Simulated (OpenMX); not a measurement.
Crystal: YSe.

```
Y Se
1.0
     0.00000    2.85150    2.85150
     2.85150    0.00000    2.85150
     2.85150    2.85150    0.00000
Y Se
1 1
Direct
  0.50000 0.50000 0.50000
  0.00000 0.00000 0.00000
```

| Quantity | Value |
| --- | --- |
| Program | OpenMX 3.8.5 |
| Task | single point |
| Functional | PBE |
| Potentials or basis | OpenMX 2013 PBE set, Y8.0-s3p2d2, Se7.0-s3p2d2, grid cutoff 400 Ry |
| k mesh | 9 × 9 × 9 |
| Occupations | fermi-dirac, width 0.05 eV |
| Spin | no spin polarisation |

On this cell: pressure 4.1 GPa; largest force zero by symmetry; band gap on the k mesh none (metal or under the smearing width).

The same run follows on a disturbed copy (atoms moved at random, drawn with an rms of 0.05 Å):

```
Y Se
1.0
     0.00000    2.85150    2.85150
     2.85150    0.00000    2.85150
     2.85150    2.85150    0.00000
Y Se
1 1
Direct
  0.50499 0.50259 0.50176
  0.99530 0.01684 0.00521
```

Question: What changes?

Answer: The energy (extrapolated to zero smearing) moves by +5.4 meV/atom; pressure 4.1 GPa; largest force 0.392 eV/Å; band gap on the k mesh none (metal or under the smearing width).

Forces on the atoms (eV/Å):
```
Y    0.358 -0.126  0.092
Se  -0.360  0.126 -0.091
```

Caveats: the basis of atomic orbitals isn't converged, which shifts pressures, moduli and gaps.

Cost: two timed runs behind this (PBE single point; inputs of 2 atoms) needed 96 s of wall time each, on one thread of Arm Neoverse V1. Launch command: `openmx YSe.dat -nt 1 > YSe.std`. The hosts were shared with other jobs, which can slow a run.
